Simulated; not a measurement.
MgO2:

```
Mg O
1.0
     4.82861    0.00000    0.00000
     0.00000    4.82861    0.00000
     0.00000    0.00000    4.82861
Mg O
4 8
Direct
  0.00000 0.00000 0.00000
  0.50000 0.00000 0.50000
  0.50000 0.50000 0.00000
  0.00000 0.50000 0.50000
  0.58942 0.91058 0.08942
  0.91058 0.08942 0.58942
  0.08942 0.58942 0.91058
  0.41058 0.41058 0.41058
  0.58942 0.58942 0.58942
  0.91058 0.41058 0.08942
  0.08942 0.91058 0.41058
  0.41058 0.08942 0.91058
```

The cell is a database's computed one.

Base run:

```yaml
Program: an electronic-structure code
Functional: PBE
Potentials_or_basis: all-electron LAPW, scalar-relativistic
Cutoff: 597 eV (chosen from the basis error)
Basis_error_allowed: 0.001 eV/atom
k_mesh: 6 × 6 × 6
Occupations: fermi-dirac, width 0.05 eV
Spin: no spin polarisation
```

Its results: band gap on the k mesh 3.98 eV, indirect (least direct gap 4.11 eV); pressure 5.6 GPa; largest force 0.084 eV/Å.

Task: The run is repeated on the same cell with these changes: functional from PBE to PBEsol. What comes out?

Result: Band gap on the k mesh 3.88 eV, indirect (least direct gap 4.00 eV); pressure 0.5 GPa; largest force 0.351 eV/Å.

PBEsol binds more tightly than PBE, so the same cell stands under less pressure.

A k mesh can miss the band edges.

Wall-clock times with 12 atoms in the input: PBEsol single point, 14 s; PBE single point, 15 s. They ran on 8 threads of Intel Xeon Platinum 8488C (Sapphire Rapids). Each time covers all that its run computed. The hosts were shared, so the times are rough. The program was a development build.
